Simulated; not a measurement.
**What is wrong with this input? (Sc2Al)**

Someone meant to compute Sc2Al with r2SCAN, plane waves and PAW and wrote this input.

```yaml
crystal:
  lattice:
    - [4.8926114005, 0.0, 0.0]
    - [-2.4463057002, 4.2371257637, 0.0]
    - [0.0, 0.0, 6.16142057]
  atoms:
    - { symbol: Sc, position: [0.0, 0.0, 0.0] }
    - { symbol: Sc, position: [0.0, 0.0, 0.5] }
    - { symbol: Sc, position: [0.3333333333, 0.6666666667, 0.75] }
    - { symbol: Sc, position: [0.6666666667, 0.3333333333, 0.25] }
    - { symbol: Al, position: [0.3333333333, 0.6666666667, 0.25] }
    - { symbol: Al, position: [0.6666666667, 0.3333333333, 0.75] }
basis:
  ecutwfc: 500
kpoints:
  mp_grid: { grid: [12, 12, 6] }
hamiltonian:
  xc: r2scan
scf:
  occupations: { method: gaussian, width: 0.1 }
  n_extra_bands: 0
output:
  forces: true
  stress: true
  eigenvalues: true
```

Command:

```bash
dft run input.yaml --threads 1 --pin off --max-ram 2560MiB --backend cpu --events-out ev --progress --plain --runs-dir out
```

From the log:

```text
Error: inconsistent input (scf.n_extra_bands, scf.occupations.method): n_bands = 25 leaves no empty band above the 25 bands per channel that the deck's 50 electrons occupy, and the occupations search for the Fermi level (a smearing at a finite width, or tetrahedra): a level found among occupied bands alone can fill a metal as an insulator …
```

**Question.** What is the cause?
A. Lattice vectors converted from bohr twice
B. Too few SCF iterations allowed
C. Spin-orbit coupling without non-collinear spin
D. A cutoff far under the potentials' need
E. No empty bands beside a smearing

**Answer.** E. A smearing spreads electrons over states above the Fermi level, and these must be among the bands solved. The cure is more bands.

Fix:

```diff
 scf:
-  n_extra_bands: 0
```

With the mended input the run converges and gives a pressure of -0.13 GPa, no gap.

Time of the mended run: 100 s on 1 thread of Intel(R) Xeon(R) Processor @ 2.50GHz (Skylake/Cascade Lake), on a shared host, peak memory 0.79 GiB.